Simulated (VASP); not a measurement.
# W7S16 (a cell with a defect) in VASP: a series of runs

One crystal, W7S16 (a cell with a defect), is run at these levels: PBEsol, LDA; tasks: relaxation of the atoms, single point.

Program: VASP 6.6.1. These are calculated values, not measurements. Logs are shortened: lines on timing, memory, paths and dates and some standing lists are left out, and cuts for length are marked.

### 1 The crystal as given

The cell holds a defect, 23 atoms: a = 6.306 Å, b = 6.306 Å, c = 12.323 Å, α = 90.00°, β = 90.00°, γ = 120.00°.

### 2 Relaxation of the atoms, PBEsol, collinear spin, ferromagnetic start (atoms moved at random, drawn with an rms of 0.05 Å)

Contents of INCAR:

```
SYSTEM = W7S16
  ALGO = Normal
  EDIFF = 1E-5
  EDIFFG = -0.03
  ENCUT = 350
  GGA = PS
  IBRION = 2
  ISIF = 2
  ISMEAR = 0
  ISPIN = 2
  ISYM = 0
  KPAR = 4
  LASPH = .TRUE.
  LCHARG = .FALSE.
  LMAXMIX = 4
  LORBIT = 11
  LREAL = Auto
  LWAVE = .FALSE.
  MAGMOM = 0 0 0 0 0 0 0 0 0 0 0 0.5 0.5 0.5 0 0 0 0 0 0.5 0.5 0.5 0
  NELECT = 193.0
  NELM = 120
  NSW = 60
  NUPDOWN = 3
  PREC = Accurate
  SIGMA = 0.03
```

Contents of KPOINTS:

```
k-points
0
G
  3 3 2
  0 0 0
```

Contents of POSCAR:

```
W7S16
1.0
    6.3064000000      0.0000000000      0.0000000000
   -3.1532000000      5.4615026064      0.0000000000
    0.0000000000      0.0000000000     12.3230000000
W S
7 16
Direct
    0.1639060000      0.8341390000      0.2478620000
    0.6671180000      0.3366510000      0.2550900000
    0.6791230000      0.8409100000      0.2521580000
    0.3322270000      0.1730680000      0.7526890000
    0.3440440000      0.6715840000      0.7503550000
    0.8274730000      0.1614240000      0.7511790000
    0.8381270000      0.6688860000      0.7451860000
    0.1690850000      0.3350220000      0.6223690000
    0.1604540000      0.8283650000      0.6219770000
    0.6600950000      0.3299980000      0.6236590000
    0.6708180000      0.8304150000      0.6264720000
    0.3390310000      0.1809840000      0.1223740000
    0.3354400000      0.6717210000      0.1223400000
    0.8303090000      0.1758130000      0.1219610000
    0.8305380000      0.6616940000      0.1244900000
    0.1658830000      0.3262580000      0.8789130000
    0.1661520000      0.8291450000      0.8742320000
    0.6675090000      0.3419460000      0.8779830000
    0.6702850000      0.8390180000      0.8780490000
    0.3270430000      0.1568760000      0.3773050000
    0.3276800000      0.6626330000      0.3714410000
    0.8291730000      0.1723270000      0.3793730000
    0.8295990000      0.6672130000      0.3771360000
```

Potentials or basis: VASP PAW PBE potentials, release 64 (W_sv, S).

Launch:

```bash
cat potpaw_PBE.64/W_sv/POTCAR potpaw_PBE.64/S/POTCAR > POTCAR
mpirun -np 4 vasp_std > vasp.out
```

OUTCAR:

```text
SYSTEM = W7S16
   EDIFF = 1E-5
   EDIFFG = -0.03
   ENCUT = 350
   GGA = PS
   IBRION = 2
   ISIF = 2
   ISMEAR = 0
   ISPIN = 2
   ISYM = 0
   LASPH = .TRUE.
   LORBIT = 11
   LREAL = Auto
   NELECT = 193.0
   NELM = 120
   NSW = 60
   NUPDOWN = 3
   PREC = Accurate

 ion  position               nearest neighbor table
   1  0.164  0.834  0.248-  15 2.37  20 2.38  21 2.38  13 2.39  23 2.42  12 2.45   3 3.08   2 3.14
                             2 3.17   3 3.23
   2  0.667  0.337  0.255-  23 2.35  22 2.35  20 2.39  15 2.40  14 2.41  12 2.43   1 3.14   3 3.14
                             3 3.17   1 3.17
   3  0.679  0.841  0.252-  23 2.35  15 2.40  22 2.40  21 2.42  14 2.44  13 2.47   1 3.08   2 3.14
                             2 3.17   1 3.23
   4  0.332  0.173  0.753-  16 2.34   8 2.39  10 2.40  18 2.40  17 2.40   9 2.48   5 3.11   6 3.15
                             7 3.15   7 3.16   6 3.16   5 3.20
   5  0.344  0.672  0.750-  11 2.35  19 2.38  17 2.39   8 2.42   9 2.44  16 2.46   6 3.07   4 3.11
                             7 3.13   7 3.18   4 3.20   6 3.24
   6  0.827  0.161  0.751-  19 2.35  11 2.37  10 2.42  16 2.43  18 2.43   8 2.45   5 3.07   7 3.14
                             4 3.15   4 3.16   7 3.17   5 3.24
   7  0.838  0.669  0.745-  11 2.32   9 2.32  10 2.38  17 2.40  18 2.42  19 2.47   5 3.13   6 3.14
                             4 3.15   4 3.16   6 3.17   5 3.18
   8  0.169  0.335  0.622-   4 2.39   5 2.42   6 2.45
   9  0.160  0.828  0.622-   7 2.32   5 2.44   4 2.48
  10  0.660  0.330  0.624-   7 2.38   4 2.40   6 2.42
  11  0.671  0.830  0.626-   7 2.32   5 2.35   6 2.37
  12  0.339  0.181  0.122-   2 2.43   1 2.45
  13  0.335  0.672  0.122-   1 2.39   3 2.47
  14  0.830  0.176  0.122-   2 2.41   3 2.44
  15  0.831  0.662  0.124-   1 2.37   2 2.40   3 2.40
  16  0.166  0.326  0.879-   4 2.34   6 2.43   5 2.46
  17  0.166  0.829  0.874-   5 2.39   7 2.40   4 2.40
  18  0.668  0.342  0.878-   4 2.40   7 2.42   6 2.43
  19  0.670  0.839  0.878-   6 2.35   5 2.38   7 2.47
  20  0.327  0.157  0.377-   1 2.38   2 2.39
  21  0.328  0.663  0.371-   1 2.38   3 2.42
  22  0.829  0.172  0.379-   2 2.35   3 2.40
  23  0.830  0.667  0.377-   3 2.35   2 2.35   1 2.42

IMPORTANT INFORMATION: All symmetrisations will be switched off!
NOSYMM: (Re-)initialisation of all symmetry stuff for point group C_1.

----------------------------------------------------------------------------------------

                                     Primitive cell

  volume of cell :     424.4339

  direct lattice vectors                    reciprocal lattice vectors
     6.306400000  0.000000000  0.000000000     0.158569073  0.091549897  0.000000000
    -3.153200000  5.461502606  0.000000000     0.000000000  0.183099794  0.000000000
     0.000000000  0.000000000 12.323000000     0.000000000  0.000000000  0.081149071

  length of vectors
     6.306400000  6.306400000 12.323000000     0.183099794  0.183099794  0.081149071

  position of ions in fractional coordinates (direct lattice)
     0.163906000  0.834139000  0.247862000
     0.667118000  0.336651000  0.255090000
     0.679123000  0.840910000  0.252158000
     0.332227000  0.173068000  0.752689000
     0.344044000  0.671584000  0.750355000
     0.827473000  0.161424000  0.751179000
[... 15 lines left out ...]
     0.829173000  0.172327000  0.379373000
     0.829599000  0.667213000  0.377136000

  ion indices of the primitive-cell ions
   primitive index   ion index
                 1           1
                 2           2
                 3           3
                 4           4
                 5           5
                 6           6
[... 15 lines left out ...]
                22          22
                23          23

----------------------------------------------------------------------------------------

 KPOINTS: k-points

Automatic generation of k-mesh.
 Grid dimensions read from file:
 generate k-points for:    3    3    2

 Generating k-lattice:

[... 50 lines left out ...]
  --------------------------------------------------------------------------------------
  -------------------------------------------------------------------------------------
  Total      -12.4291362    -13.6044687    -14.8335523      0.0385692     -0.3180555      0.6555078
  in kB      -46.9182085    -51.3549204    -55.9945350      0.1455933     -1.2006140      2.4744479
  external PRESSURE =     -51.4225546 kB  Pullay stress =       0.0000000 kB
[... 152 lines left out ...]
  FREE ENERGIE OF THE ION-ELECTRON SYSTEM (eV)
  ---------------------------------------------------
  free  energy   TOTEN  =      -187.7353542388 eV

  energy  without entropy=     -187.7299329899  energy(sigma->0) =     -187.73264361

[... ionic steps 4 to 13 ...]

--------------------------------------- Ionic step       14  -------------------------------------------

 number of electron     193.0000029 magnetization       3.0000001

------------------------ aborting loop because EDIFF is reached ----------------------------------------
[... 109 lines left out ...]
--------------------------------------- Ionic step       16  -------------------------------------------

 number of electron     193.0000030 magnetization       3.0000001

 Free energy of the ion-electron system (eV)
  ---------------------------------------------------
  ext. energy  EPLUGINS =         0.00000000
  ---------------------------------------------------
  free energy    TOTEN  =      -187.83239737 eV

  energy without entropy =     -187.82603784  energy(sigma->0) =     -187.82921761

 E-fermi :   5.9481     XC(G=0): -10.8162

 val. band max:        6.4504110405   @ k =   0.0000   0.0000   0.5000
 cond. band min:       5.9518821740   @ k =  -0.3333   0.3333   0.0000
 fundamental gap:     -0.4985288665
 Fermi energy:         6.5335132058

 spin component 1

 k-point     1 :       0.0000    0.0000    0.0000
  band No.  band energies     occupation
      1     -68.1921      1.00000
      2     -68.1774      1.00000
      3     -68.1748      1.00000
      4     -67.8836      1.00000
      5     -67.8667      1.00000
      6     -67.8599      1.00000
[... 1099 lines left out ...]
    107       8.6441      0.00000
    108       8.6571      0.00000
 Fermi energy:         5.9480695030

 spin component 2

 k-point     1 :       0.0000    0.0000    0.0000
  band No.  band energies     occupation
      1     -68.1157      1.00000
      2     -68.1019      1.00000
      3     -68.0959      1.00000
      4     -67.8459      1.00000
      5     -67.8290      1.00000
      6     -67.8244      1.00000
[... 1099 lines left out ...]
    107       8.7470      0.00000
    108       8.8299      0.00000
 [bands above 108 left out]

------------------------ aborting loop because EDIFF is reached ----------------------------------------

  FORCE on cell =-STRESS in cart. coord.  units (eV):
  Direction    XX          YY          ZZ          XY          YZ          ZX
  --------------------------------------------------------------------------------------
  -------------------------------------------------------------------------------------
  Total      -11.7654335    -12.0162507    -11.9287857      0.0678124     -0.0108009     -0.0075213
  in kB      -44.4128260    -45.3596250    -45.0294572      0.2559823     -0.0407718     -0.0283918
  external PRESSURE =     -44.9339694 kB  Pullay stress =       0.0000000 kB
[... 38 lines left out ...]
  FREE ENERGIE OF THE ION-ELECTRON SYSTEM (eV)
  ---------------------------------------------------
  free  energy   TOTEN  =      -187.8323973705 eV

  energy  without entropy=     -187.8260378399  energy(sigma->0) =     -187.82921761

 reached required accuracy - stopping structural energy minimisation

 total charge

# of ion       s       p       d       tot
------------------------------------------
    1        2.347   6.343   3.337  12.027
    2        2.346   6.342   3.336  12.024
    3        2.347   6.343   3.335  12.025
    4        2.326   6.339   3.381  12.046
    5        2.326   6.339   3.382  12.047
    6        2.326   6.339   3.381  12.046
[... 15 lines left out ...]
   22        1.369   2.263   0.000   3.632
   23        1.358   2.310   0.000   3.668
--------------------------------------------------
tot         38.108  81.192  23.530 142.830

 magnetization (x)

# of ion       s       p       d       tot
------------------------------------------
    1        0.002   0.009   0.152   0.163
    2        0.002   0.011   0.160   0.173
    3        0.002   0.010   0.151   0.163
    4        0.002   0.001   0.077   0.080
    5        0.002   0.001   0.075   0.079
    6        0.002   0.001   0.077   0.080
[... 15 lines left out ...]
   22        0.006   0.166   0.000   0.172
   23        0.000   0.013   0.000   0.013
--------------------------------------------------
tot          0.061   1.175   0.780   2.016
```

Run time: 27 min. Hardware: 4 MPI ranks of Intel Xeon 6975P-C (Granite Rapids), shared host; peak memory 0.69 GiB.

Results:

* Free energy: -187.8324 eV
* Energy gained by relaxing: 24.7 meV/atom
* Ionic steps: 16
* Largest force after relaxing: 0.023 eV/Å
* Net moment: 3.00 μB per cell
* Site moments: W +0.16, +0.17, +0.08, +0.09; S +0.01, +0.17, +0.20, +0.19 μB
* Valence electrons inside the program's atomic spheres: W 12.03, 12.02, 12.05, 12.04; S 3.68, 3.63, 3.67

Forces in eV/Å, atoms in the order of the input:
```
W   -0.004 -0.006  0.006
W    0.007  0.003  0.008
W   -0.003 -0.015  0.005
W    0.009  0.000  0.021
W    0.006  0.006  0.008
W   -0.005  0.005  0.013
W   -0.009  0.011 -0.011
S   -0.005 -0.003 -0.011
S    0.000 -0.005 -0.008
S   -0.005  0.007 -0.004
S    0.005 -0.001  0.002
S    0.003  0.004 -0.003
S   -0.004 -0.009 -0.003
S    0.008 -0.002  0.005
S   -0.002 -0.002 -0.016
S   -0.002  0.002 -0.001
S   -0.002  0.000 -0.002
S   -0.009 -0.008 -0.006
S    0.008 -0.006 -0.005
S    0.000  0.004  0.004
S   -0.007  0.014  0.007
S    0.007  0.001 -0.004
S    0.003  0.001 -0.005
```

The path:
| step | energy change (eV) | largest force (eV/Å) | pressure (GPa) |
| --- | --- | --- | --- |
| 1 | 0.0000 | 2.1481 | -5.14 |
| 2 | -0.4040 | 1.4639 | -4.73 |
| 3 | -0.4721 | 0.6424 | -5.05 |
| 4 | -0.5372 | 0.3370 | -4.49 |
| 5 | -0.5385 | 0.4130 | -4.40 |
| 6 | -0.5555 | 0.2352 | -4.27 |
| 7 | -0.5561 | 0.1743 | -4.29 |
| 8 | -0.5630 | 0.0944 | -4.42 |
| 9 | -0.5634 | 0.1423 | -4.45 |
| 10 | -0.5669 | 0.0628 | -4.55 |
| 11 | -0.5670 | 0.0680 | -4.57 |
| 12 | -0.5682 | 0.0355 | -4.53 |
| 13 | -0.5685 | 0.0647 | -4.50 |
| 14 | -0.5689 | 0.0586 | -4.48 |
| 15 | -0.5689 | 0.0371 | -4.48 |
| 16 | -0.5691 | 0.0229 | -4.49 |

Final structure:
```yaml
crystal:
  lattice:
    - [6.30640, 0.00000, 0.00000]
    - [-3.15320, 5.46150, 0.00000]
    - [0.00000, 0.00000, 12.32300]
  atoms:
    - { symbol: W, position: [0.17629, 0.84172, 0.25036] }
    - { symbol: W, position: [0.66101, 0.32621, 0.24985] }
    - { symbol: W, position: [0.66265, 0.84210, 0.25043] }
    - { symbol: W, position: [0.33383, 0.16678, 0.75018] }
    - { symbol: W, position: [0.33368, 0.66699, 0.75024] }
    - { symbol: W, position: [0.83354, 0.16665, 0.75018] }
    - { symbol: W, position: [0.83370, 0.66677, 0.75030] }
    - { symbol: S, position: [0.16716, 0.33362, 0.62353] }
    - { symbol: S, position: [0.16710, 0.83356, 0.62326] }
    - { symbol: S, position: [0.66715, 0.33348, 0.62328] }
    - { symbol: S, position: [0.66681, 0.83339, 0.62322] }
    - { symbol: S, position: [0.33143, 0.17159, 0.12552] }
    - { symbol: S, position: [0.33508, 0.67325, 0.12373] }
    - { symbol: S, position: [0.83339, 0.17076, 0.12464] }
    - { symbol: S, position: [0.83354, 0.67009, 0.12637] }
    - { symbol: S, position: [0.16705, 0.33346, 0.87694] }
    - { symbol: S, position: [0.16720, 0.83368, 0.87724] }
    - { symbol: S, position: [0.66721, 0.33353, 0.87725] }
    - { symbol: S, position: [0.66688, 0.83362, 0.87722] }
    - { symbol: S, position: [0.33376, 0.16703, 0.37688] }
    - { symbol: S, position: [0.32955, 0.66150, 0.37311] }
    - { symbol: S, position: [0.83011, 0.16752, 0.37666] }
    - { symbol: S, position: [0.83300, 0.66878, 0.37421] }
```

Caveat: the k mesh is coarse (spacing up to 0.38 Å⁻¹), so the values aren't converged; the cell is charged against a uniform background, so pressure and absolute levels hang on convention; the PAW data sets were made with another functional, which shifts forces and pressure a little; the total moment is fixed, so each spin has its own Fermi level. Spin-orbit coupling is left out, which matters for the levels of W.

[end of part 1 of 2]
